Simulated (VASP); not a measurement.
YHSe: single point with HSE06+MBD

YHSe:

```
Y Se H
1.0
     3.84093    0.00000    0.00000
    -1.92047    3.32634    0.00000
     0.00000    0.00000    3.91555
Y Se H
1 1 1
Direct
  0.00000 0.00000 0.00000
  0.66667 0.33333 0.50000
  0.33333 0.66667 0.00000
```

The cell comes from a database or a generator and needn't be the stable form of this composition.

```yaml
Program: VASP 6.6.1
Task: single point
Functional: HSE06
Dispersion: MBD
Potentials_or_basis: VASP PAW PBE potentials, release 64 (Y_sv, Se, H)
Cutoff: 520 eV
k_mesh: 4 × 4 × 4
Occupations: gaussian, width 0.1 eV
Spin: no spin polarisation
```

```json
{"Pressure": "-5.5 GPa", "Band gap on the k mesh": "2.32 eV, indirect (least direct gap 2.76 eV)", "Hirshfeld charges": "Y +0.44; Se -0.23; H -0.22 e", "Dispersion energy per atom": "-0.387 eV"}
```

Stress tensor (GPa, compression positive):
```
-5.98  0.00  0.00
 0.00 -5.98  0.00
 0.00  0.00 -4.44
```

Levels at points of the mesh, in eV from the valence-band top:
```csv
k point,band 5,band 6,band 7,band 8,band 9,band 10,band 11,band 12,band 13,band 14
"(0.00, 0.00, 0.00)",-14.35,-3.90,-1.76,-1.54,-1.54,2.32,4.86,4.86,5.18,5.18
"(0.50, 0.00, 0.00)",-13.29,-5.79,-2.44,-2.23,-1.53,3.58,4.45,5.50,5.58,6.04
"(0.00, 0.00, 0.50)",-13.40,-6.90,-1.14,-1.14,0.00,2.76,2.76,4.80,4.80,6.19
"(0.50, 0.00, 0.50)",-13.25,-4.17,-3.92,-3.56,-2.40,4.65,6.09,6.19,7.05,7.70
```

Wall time 9.8 min on 1 thread of Intel(R) Xeon(R) 6975P-C (Granite Rapids), with other jobs on the host, peak memory 0.31 GiB.

Caveat: the k mesh is coarse (spacing up to 0.47 Å⁻¹), so the values aren't converged, least of all with exact exchange; the PAW data sets were made with another functional, which shifts forces and pressure a little. A k mesh can miss the band edges.
